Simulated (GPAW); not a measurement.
# NiS (P6_3/mmc) in GPAW: equation of state

How stiff is NiS in PBEsol, and what volume does it want? The cell is scaled to several volumes.

Everything below comes from runs of GPAW 26.7.0. Logs are shortened: lines on timing, memory, paths and dates and some standing lists are left out, and cuts for length are marked. The log counts tension as positive stress, the text compression.

### 1 The structure

Symmetry: P6_3/mmc, No. 194, hexagonal system. Conventional cell: a = 3.425 Å, b = 3.425 Å, c = 5.340 Å, α = 90.00°, β = 90.00°, γ = 120.00°. Ni (site symmetry -3m) is surrounded by 6 S at 2.39 Å and 2 Ni at 2.67 Å. Around S (site symmetry -6m2) lie 6 Ni at 2.39 Å.

### 2 Equation of state, PBEsol, collinear spin, ferromagnetic start

run.py

```python
from ase import Atoms
from ase.eos import EquationOfState
from ase.io import Trajectory
from ase.units import GPa
from ase.parallel import parprint
from gpaw import GPAW, PW, setup_paths

setup_paths.insert(0, '.')

atoms = Atoms(['Ni', 'Ni', 'S', 'S'],
              cell=[[3.425, 0.0, 0.0],
                    [-1.7125, 2.966137008, 0.0],
                    [0.0, 0.0, 5.34]],
              scaled_positions=[[0.0, 0.0, 0.5],
                                [0.0, 0.0, 0.0],
                                [0.6666666667, 0.3333333333, 0.75],
                                [0.3333333333, 0.6666666667, 0.25]],
              pbc=True)
atoms.set_initial_magnetic_moments([1.0, 1.0, 0.0, 0.0])

traj = Trajectory('eos.traj', 'w')
volumes, energies = [], []
for x in [0.94, 0.96, 0.98, 1.0, 1.02, 1.04, 1.06]:
    a = atoms.copy()
    a.set_cell(atoms.cell * x**(1 / 3), scale_atoms=True)
    calc = GPAW(mode=PW(600),
                xc='PBEsol',
                kpts={'size': (9, 9, 5), 'gamma': True},
                occupations={'name': 'fermi-dirac', 'width': 0.05},
                nbands=39,
                convergence={'density': 1e-05, 'energy': 1e-05},
                maxiter=150,
                txt=f'eos-{x:.2f}.txt')
    a.calc = calc
    energies.append(a.get_potential_energy(force_consistent=True))
    volumes.append(a.get_volume())
    p = -a.get_stress()[:3].mean() / GPa
    calc.write(f'eos-{x:.2f}.gpw')
    traj.write(a)
    parprint(f'{x:.2f} {volumes[-1]:10.4f} A^3 {energies[-1]:14.6f} eV {p:9.3f} GPa', flush=True)

v0, e0, B = EquationOfState(volumes, energies, eos='birchmurnaghan').fit()
parprint(f'V0 = {v0:.4f} A^3, E0 = {e0:.6f} eV, B0 = {B / GPa:.2f} GPa')
```

Potentials or basis: PAW data sets generated in the run's folder for this functional, pw.

Command:

```bash
$ gpaw-setup -f PBEsol Ni S
$ OMP_NUM_THREADS=1 mpirun -n 4 gpaw python run.py
```

Standard output:

```text
__  _  _
 | _ |_)|_||  |
 |__||  | ||/\| - 26.7.0

Input parameters:
  mode=PW(ecut=600.0),
  convergence={'density': 1e-05, 'energy': 1e-05},
  kpts=MonkhorstPack(size=(9, 9, 5), gamma=True),
  maxiter=150,
  nbands=39,
  occupations=Occupations(name='fermi-dirac', width=0.05),
  xc=XC(name='PBEsol')

Diagonalizing LCAO Hamiltonian
Converting LCAO to pw mode

            S

       NiS

       Ni

Atoms  # Å, Bohr magnetons
|   | symbol |         x |        y |        z |    initial magnetic moments |
|---|--------|-----------|----------|----------|-----------------------------|
| 0 |     Ni |  0.000000 | 0.000000 | 2.633914 | ( 0.0000,  0.0000,  1.0000) |
| 1 |     Ni |  0.000000 | 0.000000 | 0.000000 | ( 0.0000,  0.0000,  1.0000) |
| 2 |      S |  1.689355 | 0.975350 | 3.950872 | ( 0.0000,  0.0000,  0.0000) |
| 3 |      S | -0.000000 | 1.950699 | 1.316957 | ( 0.0000,  0.0000,  0.0000) |

Unit cell  # Å
| periodic |         x |        y |        z |  lengths |     angles |
|----------|-----------|----------|----------|----------|------------|
|      yes |  3.378711 | 0.000000 | 0.000000 | 3.378711 |  90.000000 |
|      yes | -1.689355 | 2.926049 | 0.000000 | 3.378711 |  90.000000 |
|      yes |  0.000000 | 0.000000 | 5.267829 | 5.267829 | 120.000000 |

Number of symmetries: 12
Symmetry operations  # r_c * U_cc + t_c -> r_c
|    | kind |            matrix            |
|----|------|------------------------------|
|  0 |  σ   |  1, 1, 0,  0,-1, 0,  0, 0, 1 |
|  1 |  S6  |  1, 1, 0, -1, 0, 0,  0, 0,-1 |
|  2 |  E   |  1, 0, 0,  0, 1, 0,  0, 0, 1 |
|  3 |  C2  |  1, 0, 0, -1,-1, 0,  0, 0,-1 |
|  4 |  C2  |  0, 1, 0,  1, 0, 0,  0, 0,-1 |
|  5 |  C3  |  0, 1, 0, -1,-1, 0,  0, 0, 1 |
|  6 |  S6  |  0,-1, 0,  1, 1, 0,  0, 0,-1 |
|  7 |  σ   |  0,-1, 0, -1, 0, 0,  0, 0, 1 |
|  8 |  σ   | -1, 0, 0,  1, 1, 0,  0, 0, 1 |
|  9 |  i   | -1, 0, 0,  0,-1, 0,  0, 0,-1 |
| 10 |  C3  | -1,-1, 0,  1, 0, 0,  0, 0, 1 |
| 11 |  C2  | -1,-1, 0,  0, 1, 0,  0, 0,-1 |

BZ-sampling:
  Number of BZ points: 405
  Number of IBZ points: 50

  Monkhorst-Pack size: [9, 9, 5]
  Monkhorst-Pack shift: [0, 0, 0]

K-points  # in reciprocal-cell coordinates
|     |                                coordinates |     weight |
|-----|--------------------------------------------|------------|
|   0 | (  0.00000000,   0.00000000,   0.00000000) | 0.00246914 |
|   1 | (  0.00000000,   0.00000000,   0.20000000) | 0.00493827 |
|   2 | (  0.00000000,   0.00000000,   0.40000000) | 0.00493827 |
|   3 | (  0.11111111,   0.00000000,  -0.40000000) | 0.01481481 |
|   4 | (  0.11111111,   0.00000000,  -0.20000000) | 0.01481481 |
|   5 | (  0.11111111,   0.00000000,   0.00000000) | 0.01481481 |
|   6 | (  0.11111111,   0.00000000,   0.20000000) | 0.01481481 |
|   7 | (  0.11111111,   0.00000000,   0.40000000) | 0.01481481 |
|   8 | (  0.22222222,  -0.11111111,   0.00000000) | 0.01481481 |
|   9 | (  0.22222222,  -0.11111111,   0.20000000) | 0.02962963 |
| ... |                                            |            |
|  49 | (  0.44444444,   0.44444444,   0.40000000) | 0.02962963 |

Plane wave coefficients: 1773
Cutoff: 600.0 eV

Spin-components: 2 (collinear spins)
Bands:           39
Projectors:      22
Spin-degeneracy: 1
Datatype:        complex128

Parallelization:
  kpt:    4
  domain: 1
  band:   1

Density:
  Valence electrons: 44.0
  Components: 2
  Grid points: [20 20 30]
  Charge: 0.0  # |e|

Potential:
  Grid points: [20 20 30]

species:
  Ni:
    name:    Nickel
    Z:       28.0
    valence: 16
    core:    12
    charge:  0.0  # [|e|]
    compensation charges:
      type: gauss
      rc: 0.36  # [Å]
      lmax: 2
    cutoffs:
      filter: 2.14  # [Å]
      core: 1.98  # [Å]
    projectors
    | kind |    occ | energy [eV] | rcut [Å] |
    |------|--------|-------------|----------|
    |   4s |  2.000 |      -5.661 |    1.164 |
    |   3p |  6.000 |     -71.261 |    1.207 |
    |   4p |  0.000 |      -1.193 |    1.207 |
    |   3d |  8.000 |      -8.901 |    1.138 |
    |    s |        |      21.550 |    1.164 |
    |    d |        |      18.310 |    1.138 |

    Using partial waves for Ni as LCAO basis

  S:
    name:    Sulfur
    Z:       16.0
    valence: 6
    core:    10
    charge:  0.0  # [|e|]
    compensation charges:
      type: gauss
      rc: 0.24  # [Å]
      lmax: 2
    cutoffs:
      filter: 1.77  # [Å]
      core: 1.66  # [Å]
    projectors
    | kind |    occ | energy [eV] | rcut [Å] |
    |------|--------|-------------|----------|
    |   3s |  2.000 |     -17.192 |    0.974 |
    |   3p |  4.000 |      -6.978 |    0.979 |
    |    s |        |      10.020 |    0.974 |
    |    p |        |      20.234 |    0.979 |
    |    d |        |       0.000 |    0.900 |

    Using partial waves for S as LCAO basis

Reference energy: -104345.576320  # eV

eigensolver:
  PPCG
  Converge bands: occupied
  niter=2

density mixing:
  MSR1-Mixer
  Pratt-step length: 0.05
  Maximum mixing coefficient: 0.75
  Old densities: 10
  SVD Regularization: 0.005
  Good broyden scale: 1.0
  Trust region scale: 1.0
  Backstep threshold: 4.0
  History deletion threshold: 6.0
  Fourier metric: weight=20.0, sigma=0.015

occupation numbers:
  Fermi-Dirac:
    width: 0.0500  # eV

poisson solver:
  ecut: 4800.0  # eV

xc functional:
  name: PBEsol with 2 nearest neighbor stencil

convergence criteria:
- Maximum integral of absolute [dens]ity change: 1e-05 electrons / valence electron
- Maximum [total energy] change in last 3 cyles: 1e-05 eV / valence electron
- Maximum integral of absolute [eigenst]ate change: 4e-08 eV^2 / valence electron
maximum number of iterations: 150

SCF iterations
|iter     | |      energy | eigst |  dens |  magmom |
|---------|-|-------------|-------|-------|---------|
|iter:   1| |  -26.481073 | +0.63 |       |  +2.0009|
|iter:   2| |  -26.090312 | -0.91 | -1.00 |  +1.9269|
|iter:   3| |  -25.778727 | -2.27 | -1.12 |  +1.6231|
|iter:   4| |  -25.879976 | -2.88 | -1.35 |  +1.1529|
|iter:   5| |  -26.520406 | -2.48 | -1.56 |  +0.8855|
|iter:   6| |  -25.947106 | -2.50 | -1.30 |  +0.4847|
|iter:   7| |  -25.956808 | -3.73 | -2.04 |  +0.2705|
|iter:   8| |  -25.962885 | -4.03 | -2.21 |  +0.0491|
|iter:   9| |  -25.962169 | -4.73 | -2.55 |  +0.0221|
|iter:  10| |  -25.962177 | -5.49 | -2.99 |  +0.0128|
|iter:  11| |  -25.962182c| -6.77 | -3.62 |  +0.0088|
|iter:  12| |  -25.962186c| -7.36 | -3.93 |  +0.0045|
|iter:  13| |  -25.962187c| -7.69c| -4.26 |  +0.0003|
|iter:  14| |  -25.962187c| -7.73c| -4.88 |  -0.0001|
|iter:  15| |  -25.962187c| -8.57c| -5.50c|  -0.0000|

Converged in 15 steps
Energy contributions relative to reference atoms: (reference = -104345.576320)

Energy contributions:
  Kinetic:          26.617474
  Coulomb:         -20.095227
  Zero:              0.310483
  External:          0.000000
  Xc:              -32.783586
  Entropy:          -0.022661
  Spinorbit:         0.000000
  ----------------------------
  Free energy:     -25.973518
  Extrapolated:    -25.962187

dipole moment: (-6.828650, -11.827568, -10.646709)  # |e|*Ang

Total magnetic moment: (0.000000, 0.000000, -0.000039)

Local magnetic moments
|        x |        y |         z |
|----------|----------|-----------|
| 0.000000 | 0.000000 | -0.000145 |  # Ni   0
| 0.000000 | 0.000000 |  0.000145 |  # Ni   1
| 0.000000 | 0.000000 | -0.000009 |  # S    2
| 0.000000 | 0.000000 | -0.000009 |  # S    3

Fermi level: 9.187
Eigenvalues  # (at kpt = [0.000, 0.000, 0.000])
| band index |      eig [eV] | occ [0-1] |      eig [eV] | occ [0-1] |
|------------|---------------|-----------|---------------|-----------|
|          0 |       -54.642 |     1.000 |       -54.642 |     1.000 |
|        ... |               |           |               |           |
|         14 |         6.670 |     1.000 |         6.670 |     1.000 |
|         15 |         6.670 |     1.000 |         6.670 |     1.000 |
|         16 |         7.530 |     1.000 |         7.530 |     1.000 |
|         17 |         7.530 |     1.000 |         7.530 |     1.000 |
|         18 |         7.592 |     1.000 |         7.592 |     1.000 |
|         19 |         7.593 |     1.000 |         7.593 |     1.000 |
[... 8 lines left out ...]
|         28 |        19.303 |     0.000 |        19.303 |     0.000 |
|         29 |        19.818 |     0.000 |        19.818 |     0.000 |
|        ... |               |           |               |           |
|         38 |        23.733 |     0.000 |        23.733 |     0.000 |

No gap
No difference between direct/indirect transitions

Stress tensor  # eV/Ang^3
|         x |         y |        z |
|-----------|-----------|----------|
| -0.001620 | -0.000000 | 0.000000 |
| -0.000000 | -0.001620 | 0.000000 |
|  0.000000 |  0.000000 | 0.030619 |

# Writing to eos-0.96.gpw (mode='')
```

Run time: 4.4 min. Hardware: 4 MPI ranks of Arm Neoverse V2, shared host; peak memory 0.36 GiB.

Results:

```yaml
Equilibrium_volume: 12.91 Å³/atom
Bulk_modulus_at_fixed_shape_and_positions: 159 GPa
Pressure_derivative_of_the_bulk_modulus: 4.7
```

Energy against volume, from the lowest point:
```
volume (Å³/atom)  energy (meV/atom)
          12.749               0.50
          13.020               0.00
          13.291               4.89
          13.562              14.59
          13.834              28.54
          14.105              46.25
          14.376              67.31
```

Caveat: the stock nickel data set gives pressures a few GPa off other programs; the cell was scaled at fixed shape and fractional positions, which overstates the stiffness of a crystal with free parameters, most of all of layers and chains.
